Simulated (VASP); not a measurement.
# ZnGeN2 (Pna2_1) in VASP: band structure with PBE

Aim: the band structure of ZnGeN2 with PBE.

Everything below comes from runs of VASP 6.6.1. Logs are shortened: lines on timing, memory, paths and dates and some standing lists are left out, and cuts for length are marked.

## (1) The crystal as given

The structure is orthorhombic, space group Pna2_1 (No. 33). Conventional cell: a = 5.509 Å, b = 6.495 Å, c = 5.248 Å, α = 90.00°, β = 90.00°, γ = 90.00°. Zn (site symmetry 1) is surrounded by 4 N at 2.05 to 2.07 Å. Ge (site symmetry 1) is surrounded by 4 N at 1.87 to 1.89 Å. Around N (site symmetry 1) lie 2 Ge at 1.87 to 1.89 Å and 2 Zn at 2.05 to 2.07 Å. Around N (site symmetry 1) lie 2 Ge at 1.88 to 1.89 Å and 2 Zn at 2.07 Å.

## (2) Band structure, PBE

Contents of INCAR:

```
SYSTEM = ZnGeN2
ALGO = Normal
EDIFF = 1E-6
ENCUT = 520
GGA = PE
ICORELEVEL = 1
ISIF = 2
ISMEAR = 0
LASPH = .TRUE.
LCHARG = .FALSE.
LREAL = .FALSE.
LUSENCCL = .FALSE.
LWAVE = .FALSE.
NBANDS = 86
NELM = 80
PREC = Accurate
SIGMA = 0.03
```

Contents of KPOINTS:

```
k-points
0
G
  6 4 6
  0 0 0
```

Contents of POSCAR:

```
ZnGeN2                                  
1.0
    5.5086618422      0.0000000000      0.0000000000
    0.0000000000      6.4945994409      0.0000000000
    0.0000000000      0.0000000000      5.2478281757
  Zn              Ge              N             
     4     4     8
Direct
     0.0842784244953358    0.6246403094908899    0.9993126641190474
     0.9157215755046643    0.3753596905091103    0.4993126641190472
     0.4157215755046642    0.1246403094908897    0.4993126641190472
     0.5842784244953357    0.8753596905091101    0.9993126641190474
     0.0763539636456793    0.1254660873557970    0.9999434420644855
     0.9236460363543207    0.8745339126442032    0.4999434420644855
     0.4236460363543207    0.6254660873557968    0.4999434420644855
     0.5763539636456793    0.3745339126442030    0.9999434420644855
     0.0658937925738692    0.1101667487423088    0.3586450908539935
     0.9341062074261308    0.8898332512576912    0.8586450908539935
     0.4341062074261308    0.6101667487423088    0.8586450908539935
     0.5658937925738692    0.3898332512576912    0.3586450908539935
     0.0981212009412459    0.6401711265583415    0.3920988029624807
     0.9018787990587541    0.3598288734416584    0.8920988029624807
     0.4018787990587541    0.1401711265583415    0.8920988029624807
     0.5981212009412459    0.8598288734416585    0.3920988029624807
```

Contents of KPOINTS_OPT:

```
explicit points
188
Reciprocal
 0.0000000000  0.0000000000  0.0000000000 1
 0.0000000000  0.0000000000  0.0357142857 1
 0.0000000000  0.0000000000  0.0714285714 1
 0.0000000000  0.0000000000  0.1071428571 1
 0.0000000000  0.0000000000  0.1428571429 1
 0.0000000000  0.0000000000  0.1785714286 1
[... 180 lines left out ...]
 0.5000000000  0.0000000000  0.0000000000 1
 0.0000000000  0.5000000000  0.0000000000 1
```

Potentials or basis: VASP PAW PBE potentials, release 64 (Zn, Ge_d, N).

On the command line:

```sh
> cat potpaw_PBE.64/Zn/POTCAR potpaw_PBE.64/Ge_d/POTCAR potpaw_PBE.64/N/POTCAR > POTCAR
> mpirun -np 1 vasp_std > vasp.out
```

OUTCAR:

```text
SYSTEM = ZnGeN2
   EDIFF = 1E-6
   ENCUT = 520
   GGA = PE
   ISIF = 2
   ISMEAR = 0
   LASPH = .TRUE.
   LREAL = .FALSE.
   NELM = 80
   PREC = Accurate

 ion  position               nearest neighbor table
   1  0.084  0.625  0.999-  10 2.05  13 2.07  11 2.07  14 2.07
   2  0.916  0.375  0.499-   9 2.05  14 2.07  12 2.07  13 2.07
   3  0.416  0.125  0.499-  12 2.05  15 2.07   9 2.07  16 2.07
   4  0.584  0.875  0.999-  11 2.05  16 2.07  10 2.07  15 2.07
   5  0.076  0.125  1.000-  10 1.87  15 1.88   9 1.89  14 1.89
   6  0.924  0.875  0.500-   9 1.87  16 1.88  10 1.89  13 1.89
[... 8 lines left out ...]
  15  0.402  0.140  0.892-   5 1.88   8 1.89   3 2.07   4 2.07
  16  0.598  0.860  0.392-   6 1.88   7 1.89   4 2.07   3 2.07

  LATTYP: Found a simple orthorhombic cell.
 ALAT       =     5.2478281757
 B/A-ratio  =     1.0497031644
 C/A-ratio  =     1.2375785227

  Lattice vectors:

 A1 = (   0.0000000000,   0.0000000000,   5.2478281757)
 A2 = (   5.5086618422,   0.0000000000,   0.0000000000)
 A3 = (   0.0000000000,   6.4945994409,   0.0000000000)

Analysis of symmetry for initial positions (statically):
=====================================================================
 Subroutine PRICEL returns:
 Original cell was already a primitive cell.

 Routine SETGRP: Setting up the symmetry group for a
 simple orthorhombic supercell.

 Subroutine GETGRP returns: Found  4 space group operations
 (whereof  1 operations were pure point group operations)
 out of a pool of  8 trial point group operations.

The static configuration has the point symmetry C_1 .
 The point group associated with its full space group is C_2v.

Analysis of symmetry for dynamics (positions and initial velocities):
=====================================================================
 Subroutine PRICEL returns:
 Original cell was already a primitive cell.

 Routine SETGRP: Setting up the symmetry group for a
 simple orthorhombic supercell.

 Subroutine GETGRP returns: Found  4 space group operations
 (whereof  1 operations were pure point group operations)
 out of a pool of  8 trial point group operations.

The dynamic configuration has the point symmetry C_1 .
 The point group associated with its full space group is C_2v.

 Subroutine INISYM returns: Found  4 space group operations
 (whereof  1 operations are pure point group operations),
 and found     1 'primitive' translations

----------------------------------------------------------------------------------------

                                     Primitive cell

  volume of cell :     187.7492

  direct lattice vectors                    reciprocal lattice vectors
     5.508661842  0.000000000  0.000000000     0.181532290  0.000000000  0.000000000
     0.000000000  6.494599441  0.000000000     0.000000000  0.153974084  0.000000000
     0.000000000  0.000000000  5.247828176     0.000000000  0.000000000  0.190555019

  length of vectors
     5.508661842  6.494599441  5.247828176     0.181532290  0.153974084  0.190555019

  position of ions in fractional coordinates (direct lattice)
     0.084278424  0.624640309  0.999312664
     0.915721576  0.375359691  0.499312664
     0.415721576  0.124640309  0.499312664
     0.584278424  0.875359691  0.999312664
     0.076353964  0.125466087  0.999943442
     0.923646036  0.874533913  0.499943442
[... 8 lines left out ...]
     0.401878799  0.140171127  0.892098803
     0.598121201  0.859828873  0.392098803

  ion indices of the primitive-cell ions
   primitive index   ion index
                 1           1
                 2           2
                 3           3
                 4           4
                 5           5
                 6           6
[... 8 lines left out ...]
                15          15
                16          16

----------------------------------------------------------------------------------------

 KPOINTS: k-points

Automatic generation of k-mesh.
 Grid dimensions read from file:
 generate k-points for:    6    4    6

 Generating k-lattice:

  Cartesian coordinates                     Fractional coordinates (reciprocal lattice)
     0.030255382  0.000000000  0.000000000     0.166666667  0.000000000  0.000000000
     0.000000000  0.038493521  0.000000000     0.000000000  0.250000000  0.000000000
     0.000000000  0.000000000  0.031759170     0.000000000  0.000000000  0.166666667

  Length of vectors
     0.030255382  0.038493521  0.031759170

  Shift w.r.t. Gamma in fractional coordinates (k-lattice)
     0.000000000  0.000000000  0.000000000

 Subroutine IBZKPT returns following result:
 ===========================================

 Found     48 irreducible k-points:

 Following reciprocal coordinates:
            Coordinates               Weight
  0.000000  0.000000  0.000000      1.000000
  0.166667  0.000000  0.000000      2.000000
  0.333333  0.000000  0.000000      2.000000
  0.500000  0.000000  0.000000      1.000000
  0.000000  0.250000  0.000000      2.000000
  0.166667  0.250000  0.000000      4.000000
[... 16 lines left out ...]
  0.333333  0.500000  0.166667      4.000000
  0.500000  0.500000  0.166667      2.000000
 [... further k-points ...]
   k-points           NKPTS =     48   k-points in BZ     NKDIM =     48   number of bands    NBANDS=     86
   number of dos      NEDOS =    301   number of ions     NIONS =     16
   total plane-waves  NPLWV =  80640
   dimension x,y,z NGX =    42 NGY =   48 NGZ =   40
   dimension x,y,z NGXF=    84 NGYF=   96 NGZF=   80
   ions per type =               4   4   8
   NGX,Y,Z   is equivalent  to a cutoff of  12.68, 12.29, 12.67 a.u.
   NGXF,Y,Z  is equivalent  to a cutoff of  25.35, 24.57, 25.34 a.u.
 SYSTEM =  ZnGeN2
   PREC   = accura    normal or accurate (medium, high low for compatibility)
   ISTART =      0    job   : 0-new  1-cont  2-samecut
   ICHARG =      2    charge: 1-file 2-atom 10-const
   ISPIN  =      1    spin polarized calculation?
   LNONCOLLINEAR =      F non collinear calculations
   LSORBIT =      F    spin-orbit coupling
   LASPH  =      T    aspherical Exc in radial PAW
   ENCUT  =  520.0 eV  38.22 Ry    6.18 a.u.  10.24 12.08  9.76*2*pi/ulx,y,z
   NELM   =     80;   NELMIN=  2; NELMDL= -5     # of ELM steps
   EDIFF  = 0.1E-05   stopping-criterion for ELM
   LREAL  =      F    real-space projection
[... 7 lines left out ...]
   TEBEG  =    0.0;   TEEND  =   0.0 temperature during run
   PSTRESS=    0.0 pullay stress
   NELECT =     144.0000    total number of electrons
   NUPDOWN=      -1.0000    fix difference up-down
   EMIN   =  10.00;   EMAX   =-10.00  energy-range for DOS
   EFERMI =   0.00;   METHOD = LEGACY
   ISMEAR =     0;   SIGMA  =   0.03  broadening in eV -4-tet -1-fermi 0-gaus
   EFERMI_NEDOS =   21; number of points for ismear=-14 and -15
   IALGO  =     38    algorithm
   IMIX   =      4    mixing-type and parameters
     AMIX     =   0.40;   BMIX     =  1.00
     AMIX_MAG =   1.60;   BMIX_MAG =  1.00
  volume/ion in A,a.u.               =      11.73        79.19
  Fermi-wavevector in a.u.,A,eV,Ry     =   1.498544  2.831838 30.553726  2.245635
  Thomas-Fermi vector in A             =   2.610290
   LORBIT       =      0    0 simple, 1 ext, 2 COOP (PROOUT), +10 PAW based schemes
   GGA     = PE    functional components
   LHFCALC =     F    Hartree Fock is set to
   AEXX    =    0.0000 exact exchange contribution
   IVDW    =     0    specifies the selected vdW correction
   LEPSILON=     F    determine dielectric tensor
   LRPA    =     F    only Hartree local field effects (RPA)
 non-spin polarized calculation
 Gauss-broadening in eV      SIGMA  =   0.03
  energy-cutoff  :      520.00
  volume of cell :      187.75
 maximum number of plane-waves:      5104
 NGX is ok and might be reduce to    42
   NGX = 21   NGY = 25   NGZ = 19

 number of electron     144.0000017 magnetization

 Free energy of the ion-electron system (eV)
  ---------------------------------------------------
  ext. energy  EPLUGINS =         0.00000000
  ---------------------------------------------------
  free energy    TOTEN  =       -92.18189377 eV

  energy without entropy =      -92.18189377  energy(sigma->0) =      -92.18189377

 the core state eigenenergies are
   1-  1s  -9514.9927  2s  -1148.5392  2p   -994.1847  3s   -119.8524  3p    -74.0315

   2-  1s  -9514.9927  2s  -1148.5392  2p   -994.1847  3s   -119.8524  3p    -74.0315

   3-  1s  -9514.9927  2s  -1148.5392  2p   -994.1847  3s   -119.8524  3p    -74.0315

   4-  1s  -9514.9927  2s  -1148.5392  2p   -994.1847  3s   -119.8524  3p    -74.0315

   5-  1s -10949.8103  2s  -1361.5619  2p  -1188.4214  3s   -158.8275  3p   -105.9689

   6-  1s -10949.8103  2s  -1361.5619  2p  -1188.4214  3s   -158.8275  3p   -105.9689

   7-  1s -10949.8103  2s  -1361.5619  2p  -1188.4214  3s   -158.8275  3p   -105.9689

   8-  1s -10949.8103  2s  -1361.5619  2p  -1188.4214  3s   -158.8275  3p   -105.9689

   9-  1s   -371.4127
  10-  1s   -371.4127
  11-  1s   -371.4127
  12-  1s   -371.4127
  13-  1s   -371.4680
  14-  1s   -371.4680
  15-  1s   -371.4680
  16-  1s   -371.4680

 E-fermi :   4.2434     XC(G=0): -11.4318

 val. band max:        4.0773735088   @ k =   0.0000   0.0000   0.0000
 cond. band min:       5.7583748664   @ k =   0.0000   0.0000   0.0000
 fundamental gap:      1.6810013577
 Fermi energy:         4.2433676860

 k-point     1 :       0.0000    0.0000    0.0000
  band No.  band energies     occupation
      1     -19.8746      2.00000
      2     -19.8731      2.00000
      3     -19.8639      2.00000
      4     -19.8550      2.00000
      5     -19.8536      2.00000
      6     -19.8242      2.00000
[... 76 lines left out ...]
     83      11.7080      0.00000
     84      11.8169      0.00000

 k-point     2 :       0.1667    0.0000    0.0000
  band No.  band energies     occupation
      1     -19.8752      2.00000
      2     -19.8737      2.00000
      3     -19.8637      2.00000
      4     -19.8582      2.00000
      5     -19.8513      2.00000
      6     -19.8273      2.00000
[... 1903 lines left out ...]
     83      11.0830      0.00000
     84      11.1852      0.00000

 k-point    24 :       0.5000    0.5000    0.1667
  band No.  band energies     occupation
      1     -19.8761      2.00000
      2     -19.8711      2.00000
      3     -19.8662      2.00000
      4     -19.8635      2.00000
      5     -19.8418      2.00000
      6     -19.8383      2.00000
[... 76 lines left out ...]
     83      10.9273      0.00000
     84      10.9841      0.00000

 [... further k-points ...]

 [bands above 84 left out]

------------------------ aborting loop because EDIFF is reached ----------------------------------------

  FORCE on cell =-STRESS in cart. coord.  units (eV):
  Direction    XX          YY          ZZ          XY          YZ          ZX
  --------------------------------------------------------------------------------------
  -------------------------------------------------------------------------------------
  Total        0.1377653      0.1134228      0.1254345      0.0000000      0.0000000      0.0000000
  in kB        1.1756348      0.9679052      1.0704086      0.0000000      0.0000000      0.0000000
  external PRESSURE =       1.0713162 kB  Pullay stress =       0.0000000 kB

 VOLUME and BASIS-vectors are now :
 -----------------------------------------------------------------------------
  energy-cutoff  :      520.00
  volume of cell :      187.75
      direct lattice vectors                 reciprocal lattice vectors
     5.508661842  0.000000000  0.000000000     0.181532290  0.000000000  0.000000000
     0.000000000  6.494599441  0.000000000     0.000000000  0.153974084  0.000000000
     0.000000000  0.000000000  5.247828176     0.000000000  0.000000000  0.190555019

 POSITION                                       TOTAL-FORCE (eV/Angst)
 -----------------------------------------------------------------------------------
      0.46426      4.05679      5.24422        -0.000592      0.000950      0.000663
      5.04440      2.43781      2.62031         0.000592     -0.000950      0.000663
      2.29007      0.80949      2.62031         0.000592      0.000950      0.000663
      3.21859      5.68511      5.24422        -0.000592     -0.000950      0.000663
      0.42061      0.81485      5.24753         0.001959     -0.000654     -0.000177
      5.08805      5.67975      2.62362        -0.001959      0.000654     -0.000177
[... 8 lines left out ...]
      2.21381      0.91036      4.68158         0.000805     -0.000851     -0.000730
      3.29485      5.58424      2.05767        -0.000805      0.000851     -0.000730
 -----------------------------------------------------------------------------------
    total drift:                                0.000000      0.000000      0.000216

  FREE ENERGIE OF THE ION-ELECTRON SYSTEM (eV)
  ---------------------------------------------------
  free  energy   TOTEN  =       -92.1818937651 eV

  energy  without entropy=      -92.1818937651  energy(sigma->0) =      -92.18189377
```

It took 51 min on 1 × NVIDIA H100 80GB with 1 thread of AMD EPYC 7R13 (Zen 3), shared host; peak memory 2 GiB.

Results:

```
Free energy             : -92.1819 eV
Pressure                : 0.1 GPa
Largest force           : 0.003 eV/Å
Band gap on the k mesh  : 1.68 eV, direct
Band gap along the path : 1.68 eV, direct
```

Forces in eV/Å, atoms in the order of the input:
```
Zn  -0.001  0.001  0.001
Zn   0.001 -0.001  0.001
Zn   0.001  0.001  0.001
Zn  -0.001 -0.001  0.001
Ge   0.002 -0.001  0.000
Ge  -0.002  0.001  0.000
Ge  -0.002 -0.001  0.000
Ge   0.002  0.001  0.000
N    0.003  0.000  0.000
N   -0.003  0.000  0.000
N   -0.003  0.000  0.000
N    0.003  0.000  0.000
N   -0.001 -0.001 -0.001
N    0.001  0.001 -0.001
N    0.001 -0.001 -0.001
N   -0.001  0.001 -0.001
```

Levels at the corners of the path, in eV from the valence-band top:
| point | band 70 | band 71 | band 72 | band 73 | band 74 | band 75 |
| --- | --- | --- | --- | --- | --- | --- |
| Γ | -0.09 | -0.06 | 0.00 | 1.68 | 4.09 | 5.01 |
| X | -0.41 | -0.35 | -0.35 | 3.84 | 3.84 | 4.28 |
| X | -0.41 | -0.35 | -0.35 | 3.84 | 3.84 | 4.28 |
| S | -0.70 | -0.70 | -0.70 | 4.23 | 4.23 | 4.23 |
| S | -0.70 | -0.70 | -0.70 | 4.23 | 4.23 | 4.23 |
| Y | -0.52 | -0.27 | -0.27 | 3.98 | 3.98 | 4.74 |
| Y | -0.52 | -0.27 | -0.27 | 3.98 | 3.98 | 4.74 |
| Γ | -0.09 | -0.06 | 0.00 | 1.68 | 4.09 | 5.01 |
| Γ | -0.09 | -0.06 | 0.00 | 1.68 | 4.09 | 5.01 |
| Z | -0.61 | -0.38 | -0.38 | 3.72 | 3.72 | 5.23 |
| Z | -0.61 | -0.38 | -0.38 | 3.72 | 3.72 | 5.23 |
| U | -0.87 | -0.47 | -0.47 | 4.66 | 4.66 | 5.14 |
| U | -0.87 | -0.47 | -0.47 | 4.66 | 4.66 | 5.14 |
| R | -0.91 | -0.77 | -0.77 | 4.75 | 4.75 | 5.05 |
| R | -0.91 | -0.77 | -0.77 | 4.75 | 4.75 | 5.05 |
| T | -0.71 | -0.67 | -0.67 | 4.58 | 4.58 | 5.08 |
| T | -0.71 | -0.67 | -0.67 | 4.58 | 4.58 | 5.08 |
| Z | -0.61 | -0.38 | -0.38 | 3.72 | 3.72 | 5.23 |
| Y | -0.52 | -0.27 | -0.27 | 3.98 | 3.98 | 4.74 |
| T | -0.71 | -0.67 | -0.67 | 4.58 | 4.58 | 5.08 |
| U | -0.87 | -0.47 | -0.47 | 4.66 | 4.66 | 5.14 |
| X | -0.41 | -0.35 | -0.35 | 3.84 | 3.84 | 4.28 |
| S | -0.70 | -0.70 | -0.70 | 4.23 | 4.23 | 4.23 |
| R | -0.91 | -0.77 | -0.77 | 4.75 | 4.75 | 5.05 |

Core levels (eV, on the scale of the bands):
| atom | levels |
| --- | --- |
| 1 Zn | 1s -9515.0, 2s -1148.5, 2p -994.2, 3s -119.9, 3p -74.0 |
| 2 Zn | 1s -9515.0, 2s -1148.5, 2p -994.2, 3s -119.9, 3p -74.0 |
| 3 Zn | 1s -9515.0, 2s -1148.5, 2p -994.2, 3s -119.9, 3p -74.0 |
| 4 Zn | 1s -9515.0, 2s -1148.5, 2p -994.2, 3s -119.9, 3p -74.0 |
| 5 Ge | 1s -10949.8, 2s -1361.6, 2p -1188.4, 3s -158.8, 3p -106.0 |
| 6 Ge | 1s -10949.8, 2s -1361.6, 2p -1188.4, 3s -158.8, 3p -106.0 |

A hybrid or GW would open this gap; PBE tends to underestimate it.
